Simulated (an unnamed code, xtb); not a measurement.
Redistribution: CH3Br + C2H4O2 → CH4O + C2H3BrO

Species: CH3Br (bromomethane) `CBr`, singlet; C2H4O2 (acetic acid) `CC(=O)O`, singlet; CH4O (methanol) `CO`, singlet; C2H3BrO (acetyl bromide) `CC(=O)Br`, singlet. The partners trade Br for OH; both sit on C, so the bond types are kept.

Shapes, held fixed at every level: PBE0-D4/def2-TZVP. Flexible molecules stand in one conformer, not always the lowest. Programs: unnamed code, xtb 6.7.1. The zero-point and thermal change to 298 K, harmonic and unscaled (PBE0-D4/def2-TZVP), is -1.2 kJ/mol.

**The experiment to reproduce.** Tabulated heats of formation (Active Thermochemical Tables, CRC Handbook of Chemistry and Physics): CH3Br -36.4 (ATcT); C2H4O2 -432.2 (CRC); CH4O -200.7 (ATcT); C2H3BrO -190.4 (CRC) kJ/mol, which give ΔH(298 K) = +77.5 kJ/mol.

```csv
level,kind,ΔH (kJ/mol),computed − measured,core time (all species)
GFN1-xTB,semi-empirical,+52.2,-25.3,–
HF/def2-SVP,Hartree–Fock,+102.8,+25.3,–
r2SCAN-D4/def2-TZVPP,meta-GGA,+73.6,-3.9,23 s
PBE0-D4/def2-TZVPP,global hybrid,+78.5,+1.0,14 s
r2SCAN0-D4/def2-TZVPP,global hybrid,+81.8,+4.3,24 s
wB97M-V/def2-TZVPP,range-separated hybrid,+82.6,+5.1,48 s
wB97X-V/def2-TZVPP,range-separated hybrid,+84.1,+6.6,37 s
B2PLYP/def2-TZVPP,double hybrid,+76.3,-1.2,27 s
CCSD(T)/def2-TZVPP,coupled cluster or CI,+79.1,+1.6,3 min
```

Nearest: PBE0-D4/def2-TZVPP (+1.0); farthest: HF/def2-SVP (+25.3). 7 of 9 levels lie within 10 kJ/mol. The heats of C2H3BrO come from older tables and can be uncertain by 10 kJ/mol or more. Relativity is left out for Br unless named. Correlated rows may include outer-core shells of Br, which these sets cover unevenly. Core time is wall time times threads, on shared x86 and Arm servers, and rough.

Time and hardware: 54 timed runs behind this, on 1 to 4 threads of various AMD EPYC and Intel Xeon processors (where recorded). For example: PBE0-D4/def2-TZVP vibrational analysis in the unnamed code (4 runs, 5 to 8 atoms), 26 to 48 s each on 2 to 4 threads. Some hosts were shared, so the times are rough. The unnamed code was a development build.
